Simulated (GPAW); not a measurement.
# CdTe (F-43m) in GPAW: a series of runs

Aim: see how the results for CdTe move with the level of theory and the settings. Levels: PBE, PBEsol+D3, AM05+D4, revTPSS. Tasks: equation of state, band structure.

All numbers are computed with GPAW 26.7.0; they aren't measurements. Logs are shortened: lines on timing, memory, paths and dates and some standing lists are left out, and cuts for length are marked. The log counts tension as positive stress, the text compression.

**What was measured.**

From “Multiscale insight into the Cd1-xZnxTe vibrational-mechanical properties -- High-pressure experiments and ab initio calculations”, 2023, arxiv:2306.14539, for a powder of CdTe: bulk modulus 42 ± 2 GPa.

From a printed reference work, data compilation, for a bulk crystal of CdTe at 0 K: band gap 1.607 eV.

The runs below are set against these values where they give the same quantity.

### Step 1. The structure

Symmetry: F-43m, No. 216, cubic system. The conventional cell has a = 6.410 Å, b = 6.410 Å, c = 6.410 Å, α = 90.00°, β = 90.00°, γ = 90.00°. Around Te (site symmetry -43m) lie 4 Cd at 2.78 Å. Cd (site symmetry -43m) is surrounded by 4 Te at 2.78 Å.

### Step 2. Equation of state, PBE

Input file run.py:

```python
import spglib
from ase import Atoms
from ase.eos import EquationOfState
from ase.io import Trajectory, read
from ase.units import GPa
from gpaw import GPAW, PW

atoms = read('CdTe.cif')
cell, positions, numbers = spglib.find_primitive(
    (atoms.cell[:], atoms.get_scaled_positions(), atoms.numbers), symprec=1e-4)
atoms = Atoms(numbers, cell=cell, scaled_positions=positions, pbc=True)

traj = Trajectory('eos.traj', 'w')
volumes, energies = [], []
for x in [0.94, 0.96, 0.98, 1.0, 1.02, 1.04, 1.06]:
    a = atoms.copy()
    a.set_cell(atoms.cell * x**(1 / 3), scale_atoms=True)
    calc = GPAW(mode=PW(600),
                xc='PBE',
                kpts={'size': (6, 6, 6), 'gamma': True},
                occupations={'name': 'fermi-dirac', 'width': 0.05},
                nbands=18,
                convergence={'density': 1e-05, 'energy': 1e-05},
                maxiter=150,
                txt=f'eos-{x:.2f}.txt')
    a.calc = calc
    energies.append(a.get_potential_energy(force_consistent=True))
    volumes.append(a.get_volume())
    p = -a.get_stress()[:3].mean() / GPa
    calc.write(f'eos-{x:.2f}.gpw')
    traj.write(a)
    print(f'{x:.2f} {volumes[-1]:10.4f} A^3 {energies[-1]:14.6f} eV {p:9.3f} GPa', flush=True)

v0, e0, B = EquationOfState(volumes, energies, eos='birchmurnaghan').fit()
print(f'V0 = {v0:.4f} A^3, E0 = {e0:.6f} eV, B0 = {B / GPa:.2f} GPa')
```

Input file CdTe.cif:

```cif
data_CdTe
_cell_length_a 6.41000000
_cell_length_b 6.41000000
_cell_length_c 6.41000000
_cell_angle_alpha 90.00000000
_cell_angle_beta 90.00000000
_cell_angle_gamma 90.00000000
_space_group_name_H-M_alt 'F-43m'
_space_group_name_Hall 'F -4 2 3'
_space_group_IT_number 216
loop_
_space_group_symop_operation_xyz
'x,y,z'
'y,-x,-z'
'-x,-y,z'
'-y,x,-z'
'x,-y,-z'
'y,x,z'
'-x,y,-z'
'-y,-x,z'
'z,x,y'
'-z,y,-x'
'z,-x,-y'
'-z,-y,x'
'-z,x,-y'
'z,y,x'
'-z,-x,y'
'z,-y,-x'
'y,z,x'
'-x,-z,y'
'-y,z,-x'
'x,-z,-y'
'-y,-z,x'
'x,z,y'
'y,-z,-x'
'-x,z,-y'
'x,y+1/2,z+1/2'
'y,-x+1/2,-z+1/2'
'-x,-y+1/2,z+1/2'
'-y,x+1/2,-z+1/2'
'x,-y+1/2,-z+1/2'
'y,x+1/2,z+1/2'
'-x,y+1/2,-z+1/2'
'-y,-x+1/2,z+1/2'
'z,x+1/2,y+1/2'
'-z,y+1/2,-x+1/2'
'z,-x+1/2,-y+1/2'
'-z,-y+1/2,x+1/2'
'-z,x+1/2,-y+1/2'
'z,y+1/2,x+1/2'
'-z,-x+1/2,y+1/2'
'z,-y+1/2,-x+1/2'
'y,z+1/2,x+1/2'
'-x,-z+1/2,y+1/2'
'-y,z+1/2,-x+1/2'
'x,-z+1/2,-y+1/2'
'-y,-z+1/2,x+1/2'
'x,z+1/2,y+1/2'
'y,-z+1/2,-x+1/2'
'-x,z+1/2,-y+1/2'
'x+1/2,y,z+1/2'
'y+1/2,-x,-z+1/2'
'-x+1/2,-y,z+1/2'
'-y+1/2,x,-z+1/2'
'x+1/2,-y,-z+1/2'
'y+1/2,x,z+1/2'
'-x+1/2,y,-z+1/2'
'-y+1/2,-x,z+1/2'
'z+1/2,x,y+1/2'
'-z+1/2,y,-x+1/2'
'z+1/2,-x,-y+1/2'
'-z+1/2,-y,x+1/2'
'-z+1/2,x,-y+1/2'
'z+1/2,y,x+1/2'
'-z+1/2,-x,y+1/2'
'z+1/2,-y,-x+1/2'
'y+1/2,z,x+1/2'
'-x+1/2,-z,y+1/2'
'-y+1/2,z,-x+1/2'
'x+1/2,-z,-y+1/2'
'-y+1/2,-z,x+1/2'
'x+1/2,z,y+1/2'
'y+1/2,-z,-x+1/2'
'-x+1/2,z,-y+1/2'
'x+1/2,y+1/2,z'
'y+1/2,-x+1/2,-z'
'-x+1/2,-y+1/2,z'
'-y+1/2,x+1/2,-z'
'x+1/2,-y+1/2,-z'
'y+1/2,x+1/2,z'
'-x+1/2,y+1/2,-z'
'-y+1/2,-x+1/2,z'
'z+1/2,x+1/2,y'
'-z+1/2,y+1/2,-x'
'z+1/2,-x+1/2,-y'
'-z+1/2,-y+1/2,x'
'-z+1/2,x+1/2,-y'
'z+1/2,y+1/2,x'
'-z+1/2,-x+1/2,y'
'z+1/2,-y+1/2,-x'
'y+1/2,z+1/2,x'
'-x+1/2,-z+1/2,y'
'-y+1/2,z+1/2,-x'
'x+1/2,-z+1/2,-y'
'-y+1/2,-z+1/2,x'
'x+1/2,z+1/2,y'
'y+1/2,-z+1/2,-x'
'-x+1/2,z+1/2,-y'
loop_
_atom_site_label
_atom_site_type_symbol
_atom_site_symmetry_multiplicity
_atom_site_Wyckoff_symbol
_atom_site_fract_x
_atom_site_fract_y
_atom_site_fract_z
_atom_site_occupancy
Te1 Te 4 c 0.2500000000 0.2500000000 0.2500000000 1
Cd1 Cd 4 a 0.0000000000 0.0000000000 0.0000000000 1
```

Potentials or basis: GPAW PAW data sets (gpaw-data 1.2.1), pw.

Started as:

```sh
$ OMP_NUM_THREADS=1 python run.py
```

The log of the run:

```text
__  _  _
 | _ |_)|_||  |
 |__||  | ||/\| - 26.7.0

Input parameters:
  mode=PW(ecut=600.0),
  convergence={'density': 1e-05, 'energy': 1e-05},
  kpts=MonkhorstPack(size=(6, 6, 6), gamma=True),
  maxiter=150,
  nbands=18,
  occupations=Occupations(name='fermi-dirac', width=0.05),
  xc=XC(name='PBE')

Diagonalizing LCAO Hamiltonian
Converting LCAO to pw mode

            Te

       Cd

Atoms  # Å, Bohr magnetons
|   | symbol |        x |        y |        z |    initial magnetic moments |
|---|--------|----------|----------|----------|-----------------------------|
| 0 |     Te | 1.580842 | 1.580842 | 1.580842 | ( 0.0000,  0.0000,  0.0000) |
| 1 |     Cd | 0.000000 | 0.000000 | 0.000000 | ( 0.0000,  0.0000,  0.0000) |

Unit cell  # Å
| periodic |        x |        y |        z |  lengths |    angles |
|----------|----------|----------|----------|----------|-----------|
|      yes | 0.000000 | 3.161684 | 3.161684 | 4.471296 | 60.000000 |
|      yes | 3.161684 | 0.000000 | 3.161684 | 4.471296 | 60.000000 |
|      yes | 3.161684 | 3.161684 | 0.000000 | 4.471296 | 60.000000 |

Number of symmetries: 24
Symmetry operations  # r_c * U_cc + t_c -> r_c
|    | kind |            matrix            |
|----|------|------------------------------|
|  0 |  E   |  1, 0, 0,  0, 1, 0,  0, 0, 1 |
|  1 |  σ   |  1, 0, 0,  0, 0, 1,  0, 1, 0 |
|  2 |  σ   |  1, 0,-1,  0, 1,-1,  0, 0,-1 |
|  3 |  C3  |  1, 0,-1,  0, 0,-1,  0, 1,-1 |
|  4 |  C3  |  1,-1, 0,  0,-1, 1,  0,-1, 0 |
|  5 |  σ   |  1,-1, 0,  0,-1, 0,  0,-1, 1 |
|  6 |  σ   |  0, 1, 0,  1, 0, 0,  0, 0, 1 |
|  7 |  C3  |  0, 1, 0,  0, 0, 1,  1, 0, 0 |
|  8 |  C2  |  0, 1,-1,  1, 0,-1,  0, 0,-1 |
|  9 |  S4  |  0, 1,-1,  0, 0,-1,  1, 0,-1 |
| 10 |  C3  |  0, 0, 1,  1, 0, 0,  0, 1, 0 |
| 11 |  σ   |  0, 0, 1,  0, 1, 0,  1, 0, 0 |
| 12 |  S4  |  0, 0,-1,  1, 0,-1,  0, 1,-1 |
| 13 |  C3  |  0, 0,-1,  0, 1,-1,  1, 0,-1 |
| 14 |  S4  |  0,-1, 1,  1,-1, 0,  0,-1, 0 |
| 15 |  C2  |  0,-1, 1,  0,-1, 0,  1,-1, 0 |
| 16 |  C3  |  0,-1, 0,  1,-1, 0,  0,-1, 1 |
| 17 |  S4  |  0,-1, 0,  0,-1, 1,  1,-1, 0 |
| 18 |  S4  | -1, 1, 0, -1, 0, 1, -1, 0, 0 |
| 19 |  C3  | -1, 1, 0, -1, 0, 0, -1, 0, 1 |
| 20 |  C3  | -1, 0, 1, -1, 1, 0, -1, 0, 0 |
| 21 |  S4  | -1, 0, 1, -1, 0, 0, -1, 1, 0 |
| 22 |  σ   | -1, 0, 0, -1, 1, 0, -1, 0, 1 |
| 23 |  C2  | -1, 0, 0, -1, 0, 1, -1, 1, 0 |

BZ-sampling:
  Number of BZ points: 216
  Number of IBZ points: 16

  Monkhorst-Pack size: [6, 6, 6]
  Monkhorst-Pack shift: [0.08333333333333333, 0.08333333333333333, 0.08333333333333333]

K-points  # in reciprocal-cell coordinates
|     |                                coordinates |     weight |
|-----|--------------------------------------------|------------|
|   0 | (  0.00000000,   0.00000000,   0.00000000) | 0.00462963 |
|   1 | (  0.16666667,   0.16666667,   0.00000000) | 0.02777778 |
|   2 | (  0.16666667,   0.16666667,   0.16666667) | 0.03703704 |
|   3 | (  0.33333333,   0.16666667,   0.16666667) | 0.05555556 |
|   4 | (  0.33333333,   0.33333333,  -0.33333333) | 0.05555556 |
|   5 | (  0.33333333,   0.33333333,   0.00000000) | 0.02777778 |
|   6 | (  0.33333333,   0.33333333,   0.16666667) | 0.11111111 |
|   7 | (  0.33333333,   0.33333333,   0.33333333) | 0.03703704 |
|   8 | (  0.50000000,   0.33333333,  -0.33333333) | 0.11111111 |
|   9 | (  0.50000000,   0.33333333,  -0.16666667) | 0.05555556 |
| ... |                                            |            |
|  15 | (  0.50000000,   0.50000000,   0.50000000) | 0.01851852 |

Plane wave coefficients: 2126
Cutoff: 600.0 eV

Spin-components: 1 (collinear spins)
Bands:           18
Projectors:      11
Spin-degeneracy: 2
Datatype:        complex128

Parallelization:
  kpt:    1
  domain: 1
  band:   1

Density:
  Valence electrons: 18.0
  Components: 1
  Grid points: [27 27 27]
  Charge: 0.0  # |e|

Potential:
  Grid points: [27 27 27]

species:
  Te:
    name:    Tellurium
    Z:       52.0
    valence: 6
    core:    46
    charge:  0.0  # [|e|]
    compensation charges:
      type: gauss
      rc: 0.36  # [Å]
      lmax: 2
    cutoffs:
      filter: 2.09  # [Å]
      core: 3.17  # [Å]
    projectors
    | kind |    occ | energy [eV] | rcut [Å] |
    |------|--------|-------------|----------|
    |   5s |  2.000 |     -15.089 |    1.180 |
    |   5p |  4.000 |      -5.955 |    1.196 |
    |    s |        |      12.123 |    1.180 |
    |    p |        |      21.256 |    1.196 |
    |    d |        |       0.000 |    1.238 |

    Using partial waves for Te as LCAO basis

  Cd:
    name:    Cadmium
    Z:       48.0
    valence: 12
    core:    36
    charge:  0.0  # [|e|]
    compensation charges:
      type: gauss
      rc: 0.38  # [Å]
      lmax: 2
    cutoffs:
      filter: 2.12  # [Å]
      core: 2.62  # [Å]
    projectors
    | kind |    occ | energy [eV] | rcut [Å] |
    |------|--------|-------------|----------|
    |   5s |  2.000 |      -5.655 |    1.191 |
    |   5p |  0.000 |      -1.186 |    1.228 |
    |   4d | 10.000 |     -11.739 |    1.164 |
    |    s |        |      21.556 |    1.191 |
    |    p |        |      26.026 |    1.228 |
    |    d |        |      15.473 |    1.164 |

    Using partial waves for Cd as LCAO basis

Reference energy: -336963.801770  # eV

eigensolver:
  PPCG
  Converge bands: occupied
  niter=2

density mixing:
  MSR1-Mixer
  Pratt-step length: 0.05
  Maximum mixing coefficient: 0.75
  Old densities: 10
  SVD Regularization: 0.005
  Good broyden scale: 1.0
  Trust region scale: 1.0
  Backstep threshold: 4.0
  History deletion threshold: 6.0
  Fourier metric: weight=20.0, sigma=0.015

occupation numbers:
  Fermi-Dirac:
    width: 0.0500  # eV

poisson solver:
  ecut: 4800.0  # eV

xc functional:
  name: PBE with 2 nearest neighbor stencil

convergence criteria:
[... 6 lines left out ...]
|iter     | |      energy | eigst |  dens |
|---------|-|-------------|-------|-------|
|iter:   1| |   -5.137862 | -0.32 |       |
|iter:   2| |   -5.094887 | -2.34 | -1.25 |
|iter:   3| |   -4.927308 | -1.76 | -1.30 |
|iter:   4| |   -4.925816 | -3.25 | -1.76 |
|iter:   5| |   -4.925477 | -3.76 | -2.20 |
|iter:   6| |   -4.925517 | -5.38 | -2.90 |
|iter:   7| |   -4.925521c| -6.67 | -3.57 |
|iter:   8| |   -4.925521c| -7.80c| -4.33 |
|iter:   9| |   -4.925521c| -8.49c| -5.38c|

Converged in 9 steps
Energy contributions relative to reference atoms: (reference = -336963.801770)

Energy contributions:
  Kinetic:          25.834611
  Coulomb:         -23.029016
  Zero:              0.255751
  External:          0.000000
  Xc:               -7.986866
  Entropy:          -0.000001
  Spinorbit:         0.000000
  ----------------------------
  Free energy:      -4.925521
  Extrapolated:     -4.925521

dipole moment: (-25.587227, -25.587227, -25.587227)  # |e|*Ang

Fermi level: 5.074
Eigenvalues  # (at kpt = [0.000, 0.000, 0.000])
| band index |      eig [eV] | occ [0-2] |
|------------|---------------|-----------|
|          0 |        -7.066 |     2.000 |
|          1 |        -3.979 |     2.000 |
|          2 |        -3.979 |     2.000 |
|          3 |        -3.979 |     2.000 |
|          4 |        -3.658 |     2.000 |
|          5 |        -3.658 |     2.000 |
[... 10 lines left out ...]
|         16 |        14.645 |     0.000 |
|         17 |        14.645 |     0.000 |

Gap: 0.996 eV
Transition (v -> c):
  (s=0, k=0, n=8, [0.00, 0.00, 0.00]) -> (s=0, k=0, n=9, [0.00, 0.00, 0.00])
No difference between direct/indirect transitions

Stress tensor  # eV/Ang^3
|         x |         y |         z |
|-----------|-----------|-----------|
| -0.038692 | -0.000000 |  0.000000 |
| -0.000000 | -0.038692 |  0.000000 |
|  0.000000 |  0.000000 | -0.038692 |

# Writing to eos-0.96.gpw (mode='')
```

Wall time 45 s (1 thread of AMD EPYC 9R45 (Zen 5), shared host); peak memory 0.28 GiB.

Results:

- Equilibrium volume: 35.93 Å³/atom (rough: see the caveat)
- Bulk modulus: 36 GPa (rough)

Energy against volume, from the lowest point:
```tsv
volume (Å³/atom)	energy (meV/atom)
30.947	98.96
31.605	70.63
32.263	47.71
32.922	29.66
33.580	15.98
34.239	6.23
34.897	0.00
```

Caveat: the minimum lies near or beyond the end of the volumes run.

### Step 3. Equation of state, PBEsol+D3

Input file run.py:

```python
from ase.calculators.mixing import SumCalculator
from ase.eos import EquationOfState
from ase.io import Trajectory, read
from ase.units import GPa
from dftd3.ase import DFTD3
from gpaw import GPAW, PW, setup_paths

setup_paths.insert(0, '.')

atoms = read('POSCAR')

traj = Trajectory('eos.traj', 'w')
volumes, energies = [], []
for x in [0.94, 0.96, 0.98, 1.0, 1.02, 1.04, 1.06]:
    a = atoms.copy()
    a.set_cell(atoms.cell * x**(1 / 3), scale_atoms=True)
    calc = GPAW(mode=PW(600),
                xc='PBEsol',
                kpts={'size': (6, 6, 6), 'gamma': True},
                occupations={'name': 'fermi-dirac', 'width': 0.05},
                nbands=18,
                convergence={'density': 1e-05, 'energy': 1e-05},
                maxiter=150,
                txt=f'eos-{x:.2f}.txt')
    a.calc = SumCalculator([calc, DFTD3(method='pbesol', damping='d3zero')])
    energies.append(a.get_potential_energy())
    volumes.append(a.get_volume())
    p = -a.get_stress()[:3].mean() / GPa
    calc.write(f'eos-{x:.2f}.gpw')
    traj.write(a)
    print(f'{x:.2f} {volumes[-1]:10.4f} A^3 {energies[-1]:14.6f} eV {p:9.3f} GPa', flush=True)

v0, e0, B = EquationOfState(volumes, energies, eos='birchmurnaghan').fit()
print(f'V0 = {v0:.4f} A^3, E0 = {e0:.6f} eV, B0 = {B / GPa:.2f} GPa')
```

Input file POSCAR:

```
CdTe
1.0
    0.0000000000      3.2050000000      3.2050000000
    3.2050000000      0.0000000000      3.2050000000
    3.2050000000      3.2050000000      0.0000000000
Te Cd
1 1
Direct
    0.7500000000      0.7500000000      0.7500000000
    0.0000000000      0.0000000000      0.0000000000
```

Potentials or basis: PAW data sets generated in the run's folder for this functional, pw.

Started as:

```sh
$ gpaw-setup -f PBEsol Cd Te
$ OMP_NUM_THREADS=1 python run.py
```

Wall time 50 s (1 thread of AMD EPYC 9R45 (Zen 5), shared host); peak memory 0.28 GiB.

Results (log left out):

```yaml
Equilibrium_volume: 32.83 Å³/atom
Bulk_modulus: 46 GPa
Pressure_derivative_of_the_bulk_modulus: 4.9
```

Energy against volume, from the lowest point:
```csv
volume (Å³/atom),energy (meV/atom)
30.947,17.36
31.605,7.01
32.263,1.40
32.922,0.00
33.580,2.34
34.239,8.00
34.897,16.60
```

### Step 4. Equation of state, AM05+D4

Changes to run.py since step 3:

```diff
@@ -2,5 +2,6 @@
 from ase.eos import EquationOfState
-from ase.io import Trajectory, read
+from ase.io import Trajectory
+from ase.spacegroup import crystal
 from ase.units import GPa
-from dftd3.ase import DFTD3
+from dftd4.ase import DFTD4
 from gpaw import GPAW, PW, setup_paths
@@ -9,3 +10,10 @@
 
-atoms = read('POSCAR')
+# Te 4c
+# Cd 4a
+atoms = crystal(['Te', 'Cd'],
+                basis=[[0.25, 0.25, 0.25],
+                       [0.0, 0.0, 0.0]],
+                spacegroup=216, setting=1,  # F-43m
+                cellpar=[6.41, 6.41, 6.41, 90.0, 90.0, 90.0],
+                primitive_cell=True)
 
@@ -17,3 +25,3 @@
     calc = GPAW(mode=PW(600),
-                xc='PBEsol',
+                xc='AM05',
                 kpts={'size': (6, 6, 6), 'gamma': True},
@@ -24,3 +32,3 @@
                 txt=f'eos-{x:.2f}.txt')
-    a.calc = SumCalculator([calc, DFTD3(method='pbesol', damping='d3zero')])
+    a.calc = SumCalculator([calc, DFTD4(method='am05')])
     energies.append(a.get_potential_energy())
```

Started as:

```sh
$ gpaw-setup -f AM05 Cd Te
$ OMP_NUM_THREADS=1 python run.py
```

Run time: 57 s. Hardware: 1 thread of AMD EPYC 9R45 (Zen 5), shared host; peak memory 0.28 GiB.

Results (log left out):

```yaml
Equilibrium_volume: 33.49 Å³/atom
Bulk_modulus: 42 GPa
Pressure_derivative_of_the_bulk_modulus: 4.8
```

Energy against volume, from the lowest point:
```csv
volume (Å³/atom),energy (meV/atom)
30.947,29.74
31.605,15.68
32.263,6.37
32.922,1.29
33.580,0.00
34.239,2.06
34.897,7.12
```

The run has no spin-orbit coupling, so splittings on Te are missing.

(Part 1 of 2 ends here.)
